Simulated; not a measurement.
Runs of the program on HgS. The structure is cubic, space group F-43m (No. 216). Conventional cell: a = 5.852 Å, b = 5.852 Å, c = 5.852 Å, α = 90.00°, β = 90.00°, γ = 90.00°. Hg (site symmetry -43m) has 4 S at 2.53 Å as nearest neighbours. S (site symmetry -43m) has 4 Hg at 2.53 Å as nearest neighbours. Measurements of this composition are mostly on another form, of space group No. 152.

| task | level | potentials or basis | spin | cell | cutoff (eV) | points for each segment of the path | gap on the mesh (eV) | pressure (GPa) | relaxed volume (Å³/atom) |
| --- | --- | --- | --- | --- | --- | --- | --- | --- | --- |
| relaxation of cell and atoms | revPBE+D4 | built-in PAW | off | relaxed | 420 | - | none | 0.0 | 25.78 |
| band structure | r2SCAN | built-in PAW | off | as given | 500 | 14 | none | (a) | - |
| relaxation of cell and atoms | RPBE+D3(BJ) | built-in PAW | off | relaxed | 420 | - | - | 0.0 | 23.89 |
| band structure | r2SCAN | built-in PAW | SOC, no magnetisation | as given | 500 | 14 | 0.12 | (b) | - |

Alike in all rows: k mesh 8 × 8 × 8; smearing fermi-dirac 0.05 eV.

Q: Fill in the values left out.

A: (a) 2.5; (b) 1.8.

Caveats: the PAW data sets come from PBE, with cores solved anew for the run's functional, which leaves a small shift of forces and pressure; the plane-wave basis is chosen anew once the cell has moved, so the energies of steps on either side of that aren't comparable (some runs); pairwise dispersion overbinds metals, which lowers pressure and volume (some runs); spin-orbit coupling is left out, which moves the levels of the heavy elements (some runs); the k mesh misses the band edges, so the gap on the mesh is wider than the one along the path (some runs).

A k mesh can miss the band edges, and rows without SOC leave out spin-orbit coupling on Hg.

A gap of «none» marks a metal or a gap under the smearing width.

Runs at the PBE level aren't shown here.

Wall time of the runs with 2 atoms in the input: revPBE+D4 cell relaxation, 4.4 s; RPBE+D3(BJ) cell relaxation, 4.5 s; r2SCAN band structure, 10 s; r2SCAN band structure with spin-orbit coupling, 40 s. They ran on 2 threads of Arm Neoverse V1. Launch command: `dft run input.yaml --threads 2 --pin off --max-ram 5120MiB --backend cpu --events-out ev --progress --plain --runs-dir out`. Each time covers all that its run computed. The hosts were shared, and the program was a development build.
